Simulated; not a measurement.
What moves the pressure of ScPt?

```
CELL_PARAMETERS angstrom
3.28943 0.00000 0.00000
0.00000 3.28943 0.00000
0.00000 0.00000 3.28943
ATOMIC_POSITIONS crystal
Sc 0.50000 0.50000 0.50000
Pt 0.00000 0.00000 0.00000
```

Atom numbers follow the list: Sc1, Pt2.

The cell is the one relaxed in the Materials Project (mp-892), not relaxed further here; entries there can be hypothetical.

Spin polarisation is left out, and whether a magnetic state lies lower isn't shown here.

Level of theory: DFT, PBE, all-electron LAPW, scalar-relativistic.

Numerical set-up: a Γ-centred 12×12×12 k mesh, Fermi–Dirac smearing of 0.08 eV, basis error target 1 meV/atom, no spin polarisation.

Spin–orbit coupling is off unless a change turns it on.

In this reference run the pressure is 2.0 GPa (positive in compression). Each change below is made alone, on the same k mesh, with fractional coordinates held unless an atom is moved; x, y and z are the Cartesian axes.

Task: Order the changes by the shift of the pressure, most negative first.
A. volume scaled by 0.98
B. atom 2 (Pt) moved by (0.1155, 0.1155, 0.1155) Å
C. no relativity
D. functional pbesol
E. functional r2scan
F. z strained by -1 % at fixed volume

Result: D (-5.7 GPa), E (-2.5 GPa), F (0.0 GPa), B (+1.7 GPa), A (+3.1 GPa), C (+12.9 GPa).

Timing: 7 timed runs behind this (inputs of 2 atoms) took 18 to 53 s of wall time each (median 31 s), on one thread of Intel Xeon 6975P-C (Granite Rapids), where recorded. Some hosts were shared, and the program was a development build.
